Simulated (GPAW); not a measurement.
# Mo in GPAW: the effect of target pressure

Crystal: Mo.

```
Mo
1.0
    -1.58381    1.58381    1.58381
     1.58381   -1.58381    1.58381
     1.58381    1.58381   -1.58381
Mo
1
Cartesian
  0.0000 0.0000 0.0000
```

Alike in all runs:

```yaml
Program: GPAW 26.7.0
Task: relaxation of cell and atoms
Functional: PBE
Potentials_or_basis: GPAW PAW data sets (gpaw-data 1.2.1)
Cutoff: 600 eV
Basis: pw
k_mesh: 12 × 12 × 12
Occupations: fermi-dirac, width 0.05 eV
Spin: no spin polarisation
```

Each run relaxes the cell or the atoms first.

```tsv
target pressure	target pressure	relaxed volume (Å³/atom)
0 GPa	-	15.74
2 GPa	2 GPa	15.64
5 GPa	5 GPa	?
10 GPa	10 GPa	15.21
20 GPa	20 GPa	14.74
30 GPa	30 GPa	14.34
```

Question: What does the run with target pressure 5 GPa give?

Answer: Relaxed volume 15.47 Å³/atom.

Worked out: In Murnaghan's law V^(-B') rises as a straight line in P. The other rows fit best with B' = 3.6, V0 = 15.75 Å³/atom and B0 = 269 GPa, which gives 15.47 Å³/atom at 5 GPa, against the run's 15.47.

Caveats: the real-space grid changes only in steps as the cell moves.

Run times: 6 timed runs behind this (PBE cell relaxation) took 15 to 28 s of wall time each (median 21 s), on one thread of Arm Neoverse V2. The hosts were shared, so the times are rough.
